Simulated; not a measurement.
**AlAs: relaxation of cell and atoms with HSE06**

AlAs:

```xyz
2
Lattice="0.0000 2.8304 2.8304 2.8304 0.0000 2.8304 2.8304 2.8304 0.0000" Properties=species:S:1:pos:R:3 pbc="T T T"
As    4.2456    4.2456    4.2456
Al    0.0000    0.0000    0.0000
```

```
Program             : unnamed code
Task                : relaxation of cell and atoms
Functional          : HSE06
Potentials or basis : built-in PAW
Cutoff              : 420 eV (not typed: the program's choice for these potentials)
k mesh              : 4 × 4 × 4
Occupations         : fermi-dirac, width 0.05 eV
Spin                : no spin polarisation
```

- Relaxed volume: 23.02 Å³/atom
- Relaxed cell: a = 4.023 Å, b = 4.023 Å, c = 4.023 Å, α = 60.00°, β = 60.00°, γ = 60.00°
- Space group after relaxing (to 0.05 Å): F-43m (No. 216)
- Energy gained by relaxing: 1.2 meV/atom
- Ionic steps: 4
- Pressure after relaxing: 0.0 GPa
- Band gap on the k mesh: 2.11 eV, indirect (least direct gap 2.86 eV)

Step by step:
```tsv
step	energy change (eV)	largest force (eV/Å)	volume (Å³)
1	0.0000	0.0000	45.35
2	-0.0024	0.0000	45.99
3	-0.0024	0.0000	46.04
4	-0.0025	0.0000	46.04
```

Final structure:
```cif
data_structure
_symmetry_space_group_name_H-M 'P 1'
_symmetry_Int_Tables_number 1
_cell_length_a 4.0229
_cell_length_b 4.0229
_cell_length_c 4.0229
_cell_angle_alpha 60.000
_cell_angle_beta 60.000
_cell_angle_gamma 60.000
_cell_volume 46.04
loop_
_atom_site_label
_atom_site_type_symbol
_atom_site_fract_x
_atom_site_fract_y
_atom_site_fract_z
_atom_site_occupancy
As1 As 0.75000 0.75000 0.75000 1
Al1 Al 0.00000 0.00000 0.00000 1
```

Levels at points of the mesh, in eV from the valence-band top:
| k point | band 5 | band 6 | band 7 | band 8 | band 9 | band 10 | band 11 | band 12 | band 13 |
| --- | --- | --- | --- | --- | --- | --- | --- | --- | --- |
| (0.00, 0.00, 0.00) | -37.67 | -12.94 | 0.00 | 0.00 | 0.00 | 2.86 | 5.13 | 5.13 | 5.13 |
| (0.00, 0.00, -0.50) | -37.67 | -11.37 | -6.03 | -0.89 | -0.89 | 2.89 | 5.53 | 5.53 | 8.67 |
| (0.00, -0.50, -0.50) | -37.67 | -10.76 | -5.89 | -2.34 | -2.34 | 2.11 | 3.00 | 11.52 | 11.52 |

Wall time 42 s on 2 threads of Intel(R) Xeon(R) Processor @ 2.70GHz (shared host), peak memory 0.68 GiB.

Caveat: the k mesh is coarse (spacing up to 0.48 Å⁻¹), so the values aren't converged, least of all with exact exchange; the plane-wave basis is chosen anew once the cell has moved, so the energies of steps on either side of that aren't comparable; the PAW data sets come from PBE, with cores solved anew for the run's functional, which leaves a small shift of forces and pressure. Zero-point motion and thermal expansion aren't in these numbers.
